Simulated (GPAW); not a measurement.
The system is Ge.

```
Ge
1.0
    -2.49590    2.65086    1.43695
     2.49590   -2.65086    1.43695
     2.49590    2.65086   -1.43695
Ge
2
Direct
  0.31406 0.06406 0.25000
  0.68594 0.93594 0.75000
```

This isn't the form of Ge at room conditions, which is diamond.

```yaml
Program: GPAW 26.7.0
Task: relaxation of cell and atoms
Functional: revPBE
Dispersion: D3(BJ)
Potentials_or_basis: the program's PAW data sets (release 1.2.1) made for this functional
Cutoff: 600 eV
Basis: pw
k_mesh: 8 × 8 × 8
Occupations: fermi-dirac, width 0.05 eV
Spin: no spin polarisation
```

At the start: pressure -3.5 GPa; volume 19.01 Å³/atom.

**Question.** Where does the relaxation end?

**Answer.** Over 7 steps the energy falls by 11.6 meV/atom and the volume is 18.11 Å³/atom (-4.7 %); space group Imma (No. 74, to 0.05 Å).

The path:
```tsv
step	energy change (eV)	largest force (eV/Å)	pressure (GPa)	volume (Å³)
1	0.0000	0.0175	-3.53	38.03
2	-0.0070	0.0182	-2.95	37.69
3	-0.0223	0.0190	0.29	36.05
4	-0.0225	0.0185	0.08	36.14
5	-0.0227	0.0170	-0.08	36.22
6	-0.0230	0.0135	-0.17	36.26
7	-0.0231	0.0115	-0.08	36.23
```

Final structure:
```
Ge
1.0
    -2.43780    2.60221    1.42770
     2.43780   -2.60221    1.42770
     2.43780    2.60221   -1.42770
Ge
2
Cartesian
  0.0000 1.3011 0.1879
  2.4378 1.3011 1.2398
```

Caveat: the real-space grid changes only in steps as the cell moves; pairwise dispersion overbinds metals, which lowers pressure and volume.

Timing: the revPBE+D3(BJ) cell relaxation behind this (2 atoms in its input) needed 3.7 min on one thread of Arm Neoverse V2. The host was shared with other jobs.
